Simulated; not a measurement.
# KAgSe: relaxation and properties, part 4 of 4

This session takes KAgSe and sets out to relax cell and atoms, see whether it has a gap, which orbitals make up the states near it and how charge is shared and get the carriers' masses.

DFT r2SCAN, scalar-relativistic, plane waves, PAW.

## (5) Changing settings: eigensolver.kind davidson, preconditioner kerker_dos, lower_state_search standard

input.yaml

```yaml
crystal:
  lattice:
    - [4.5086100418, 0.0, 0.0]
    - [0.0, 4.5086100418, 0.0]
    - [0.0, 0.0, 7.6912035942]
  atoms:
    - { symbol: K, position: [0.0, 0.5, 0.6617445096] }
    - { symbol: K, position: [0.5, 0.0, 0.3382554904] }
    - { symbol: Ag, position: [0.0, 0.0, 0.0] }
    - { symbol: Ag, position: [0.5, 0.5, 0.0] }
    - { symbol: Se, position: [0.0, 0.5, 0.2171072586] }
    - { symbol: Se, position: [0.5, 0.0, 0.7828927414] }
basis:
  ecutwfc: 500
kpoints:
  mp_grid: { grid: [6, 6, 4] }
hamiltonian:
  xc: r2scan
scf:
  occupations: { method: gaussian, width: 0.02 }
  eigensolver: { kind: davidson }
  mixing: { preconditioner: kerker_dos }
  lower_state_search: standard
output:
  forces: true
  eigenvalues: true
  stress: true
```

The run is started by

```sh
> dft run input.yaml --threads 1 --pin off --max-ram 2560MiB --backend cpu --events-out ev --progress --plain --runs-dir out
```

Standard output, cut to the lines that bear on the results:

```text
Warning: RAYON_NUM_THREADS=1 ignored (pool sized by the plan → 1); use --threads N
[...]
Pseudopotentials: kind: paw
Pseudopotential: K, paw, valence charge 9, recommended cutoff 500 eV (meta_gga), K.paw
Pseudopotential: Ag, paw, valence charge 19, recommended cutoff 500 eV (meta_gga), Ag.paw
Pseudopotential: Se, paw, valence charge 16, recommended cutoff 500 eV (meta_gga), Se.paw
Functional definition: r2SCAN
[...]
Crystal: 6 atoms, lattice volume = 156.343 Å³
[...]
  atom   3  Ag     0.00000000     0.00000000     0.00000000
  atom   4  Ag     0.00000000     0.00000000    -0.00000000
  atom   5  Se    -0.00000000     0.00000000    -0.00027444
  atom   6  Se    -0.00000000     0.00000000     0.00027444
[...]
--- Stress (GPa, compression-positive) ---
       -0.003280       0.000000       0.000000
        0.000000      -0.003280       0.000000
        0.000000       0.000000      -0.000456
  P = ⅓ Tr σ = -0.0023 GPa (-0.023 kbar)
--- Band table (eV; the first three rows and the last of 30) ---
[...]
```

Run time: 43 s. Hardware: 1 thread of Arm Neoverse V2, shared host; peak memory 0.86 GiB.

| run | ending | energy change | pressure (GPa) | gap (eV) | force (eV/Å) | cycles | time |
| --- | --- | --- | --- | --- | --- | --- | --- |
| step 4 | converged | 0 | 0.0 | 0.94 | 0.00 | 7 | 2.3 min |
| variant | converged | 0.0 meV/atom | 0.0 | 0.94 | 0.00 | 8 | 43 s |

The changed input (solver, mixing and search for lower states) leaves the energy the same to the digits printed.

## (6) Band edges anywhere in the zone

input.yaml

```yaml
crystal:
  lattice:
    - [4.5086100418, 0.0, 0.0]
    - [0.0, 4.5086100418, 0.0]
    - [0.0, 0.0, 7.6912035942]
  atoms:
    - { symbol: K, position: [0.0, 0.5, 0.6617445096] }
    - { symbol: K, position: [0.5, 0.0, 0.3382554904] }
    - { symbol: Ag, position: [0.0, 0.0, 0.0] }
    - { symbol: Ag, position: [0.5, 0.5, 0.0] }
    - { symbol: Se, position: [0.0, 0.5, 0.2171072586] }
    - { symbol: Se, position: [0.5, 0.0, 0.7828927414] }
basis:
  ecutwfc: 500
kpoints:
  mp_grid: { grid: [6, 6, 4] }
  band_path: { path: [VBM, CBM], npoints: 2 }
hamiltonian:
  xc: r2scan
scf:
  occupations: { method: gaussian, width: 0.02 }
output:
  forces: false
  stress: false
  eigenvalues: true
checkpoint:
  read: start.run
  write: ck
  compress: false
  write_wavefunctions: false
  write_every: 100000
```

The run is started by

```sh
> dft run input.yaml --threads 1 --pin off --max-ram 2560MiB --backend cpu --events-out ev --progress --plain --runs-dir out
```

Standard output, cut to the lines that bear on the results:

```text
[...]
SCF converged after 2 iterations
Free energy (F): -29253.919052 eV
[...]
E sigma→0 (E₀):  -29253.919052 eV
Fermi energy:    8.191261 eV
[...]
--- Band table (eV; the first three rows and the last of 30) ---
[...]
```

It took 62 s on 1 thread of Arm Neoverse V2, shared host; peak memory 0.75 GiB.

start.run is the saved state of the run that this one goes on from.

## (7) Eigenvalues a small step from each edge

input.yaml, as its differences from that of step 6:

```diff
@@ -16,3 +16,2 @@
   mp_grid: { grid: [6, 6, 4] }
-  band_path: { path: [VBM, CBM], npoints: 2 }
 hamiltonian:
@@ -25,2 +24,35 @@
   eigenvalues: true
+  eigenstates:
+    kpoints:
+      - [0.0, 0.0, 0.0]
+      - [0.014351351, 0.0, 0.0]
+      - [-0.014351351, 0.0, 0.0]
+      - [0.0, 0.014351351, 0.0]
+      - [0.0, -0.014351351, 0.0]
+      - [0.0, 0.0, 0.024481861]
+      - [0.0, 0.0, -0.024481861]
+      - [0.010147938, 0.010147938, 0.0]
+      - [-0.010147938, -0.010147938, 0.0]
+      - [0.010147938, 0.0, 0.01731129]
+      - [-0.010147938, 0.0, -0.01731129]
+      - [0.0, 0.010147938, 0.01731129]
+      - [0.0, -0.010147938, -0.01731129]
+      - [0.008285757, 0.008285757, 0.014134609]
+      - [-0.008285757, -0.008285757, -0.014134609]
+      - [0.0, 0.0, 0.0]
+      - [0.014351351, 0.0, 0.0]
+      - [-0.014351351, 0.0, 0.0]
+      - [0.0, 0.014351351, 0.0]
+      - [0.0, -0.014351351, 0.0]
+      - [0.0, 0.0, 0.024481861]
+      - [0.0, 0.0, -0.024481861]
+      - [0.010147938, 0.010147938, 0.0]
+      - [-0.010147938, -0.010147938, 0.0]
+      - [0.010147938, 0.0, 0.01731129]
+      - [-0.010147938, 0.0, -0.01731129]
+      - [0.0, 0.010147938, 0.01731129]
+      - [0.0, -0.010147938, -0.01731129]
+      - [0.008285757, 0.008285757, 0.014134609]
+      - [-0.008285757, -0.008285757, -0.014134609]
+    e_range: [-2.43971, 2.43971]
 checkpoint:
```

The run is started by

```sh
> dft run input.yaml --threads 1 --pin off --max-ram 2560MiB --backend cpu --events-out ev --progress --plain --runs-dir out
```

Standard output, cut to the lines that bear on the results:

```text
Warning: RAYON_NUM_THREADS=1 ignored (pool sized by the plan → 1); use --threads N
[...]
Pseudopotentials: kind: paw
Pseudopotential: K, paw, valence charge 9, recommended cutoff 500 eV (meta_gga), K.paw
Pseudopotential: Ag, paw, valence charge 19, recommended cutoff 500 eV (meta_gga), Ag.paw
Pseudopotential: Se, paw, valence charge 16, recommended cutoff 500 eV (meta_gga), Se.paw
Functional definition: r2SCAN
[...]
Crystal: 6 atoms, lattice volume = 156.343 Å³
[...]
SCF iter   2: F=-29253.919052 eV  HF=-29253.919052 eV  |F-HF|=1.60e-8  |Δ(HF+E_count)|=   2.20e-8  Δρ=3.42e-6  dr2=2.26e-8  dr2_τ=6.86e-10  ethr=6.78e-11  ⟨swp⟩=6.0  Hψ=4440  notcnv=0
[...]
NSCF: frozen V_eff on 30 k-points
SCF converged after 2 iterations
Free energy (F): -29253.919052 eV
[...]
E sigma→0 (E₀):  -29253.919052 eV
Fermi energy:    8.191261 eV
[...]
--- Band table (eV; the first three rows and the last of 30) ---
[...]
```

It took 36 s on 1 thread of Arm Neoverse V2, shared host; peak memory 0.75 GiB.

The search puts the valence top at k = (0.000, 0.000, 0.000) and the conduction bottom at (0.000, 0.000, 0.000), 0.94 eV apart.

Effective masses from the curvature, by central differences over 0.02 1/Å, in electron masses along Cartesian directions (n/a: flat, of the wrong sign, or not an extremum):

```
 carrier  band     x     y      z  [110]  [101]  [011]  [111]
    hole    44  2.08  2.08  10.06   0.70   3.45   3.45   1.01
    hole    43  0.18  0.18  10.06   0.22   0.35   0.35   0.32
electron    45  0.17  0.17   0.21   0.17   0.19   0.19   0.19
```

Spin-orbit coupling is left out. With atoms this heavy it splits and remixes the bands at the edges, so these masses, of holes above all, would change.

## (8) Summary of results

This closing draws on all 4 parts. Changes of volume or cell count from the first structure of part 1.

```
                                                                                                           quantity                                                                      value
                                                                                                       relaxed cell  a = 4.509 Å, b = 4.509 Å, c = 7.691 Å, α = 90.00°, β = 90.00°, γ = 90.00°
                                                                                               space group (0.01 Å)                                                           P4/nmm (No. 129)
                                                                                                             volume                                                              26.06 Å³/atom
                                            formation energy (elements from runs with the same settings, not shown)                                                              -0.80 eV/atom
                                                                                                                gap                                                0.94 eV, direct on the path
                                                                                                      Bader charges                                              K +0.78, Ag +0.24, Se -1.02 e
                                                                                                  gap over the zone                                                            0.94 eV, direct
                                                                      valence top, conduction bottom (fractional k)                               (0.000, 0.000, 0.000), (0.000, 0.000, 0.000)
                                                                                                        hole masses                              0.18 to 10.06 m0 along the directions sampled
                                                                                                    electron masses                               0.17 to 0.21 m0 along the directions sampled
step 5, run with eigensolver.kind davidson, preconditioner kerker_dos, lower_state_search standard (against step 4)                                                               0.0 meV/atom
```

**Reading.** Relaxation raised the volume by 0.8 %. The shape changed too: the edges of the input's cell moved by -0.3, -0.3, +1.3 %. It has a gap of 0.94 eV, with the valence top at Γ and the conduction bottom at Γ on the path. Of the projected weight, the top eV of the valence band is Se 4p (73 %), and the lowest eV of the conduction band K 4s (35 %) and Se 4p (24 %). Bader charges of up to 1.0 e point to polar bonding. Electron masses come out at 0.17 to 0.21 and hole masses at 0.18 to 10.06 m0. These cover the sampled directions only.
